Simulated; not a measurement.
In2Se3:

```
CELL_PARAMETERS angstrom
3.97541 0.00000 0.00000
1.98610 3.44403 0.00000
0.01644 0.02833 9.86408
ATOMIC_POSITIONS crystal
In 0.66685 0.66583 0.18963
In 0.33315 0.33417 0.81037
Se 0.66656 0.66882 0.67635
Se 0.33344 0.33118 0.32365
Se 0.00000 0.00000 0.00000
```

The cell comes from a database or a generator and needn't be the stable form of this composition.

Base run:

| Property | Result |
| --- | --- |
| Program | unnamed code |
| Functional | PBEsol |
| Potentials or basis | all-electron LAPW, scalar-relativistic |
| Cutoff | 248 eV |
| Density cutoff | 991 eV |
| Basis error allowed | 0.002 eV/atom |
| k mesh | 8 × 8 × 3 |
| Occupations | fermi-dirac, width 0.05 eV |
| Spin | no spin polarisation |

Its results: pressure -1.0 GPa; largest force 0.127 eV/Å.

Question: The run is repeated on the same cell with these changes: functional from PBEsol to LDA. What comes out?

Answer: Pressure -2.7 GPa; largest force 0.136 eV/Å.

LDA binds more tightly than PBEsol, so the same cell stands under less pressure.

Not every run made on this cell is shown here.

Wall-clock times with 5 atoms in the input: LDA band structure, 91 s; PBEsol band structure, 96 s. They ran on 4 threads of Intel Xeon at 2.5 GHz (Skylake/Cascade Lake). This isn't a like-for-like benchmark. The hosts were shared, and the program was a development build.
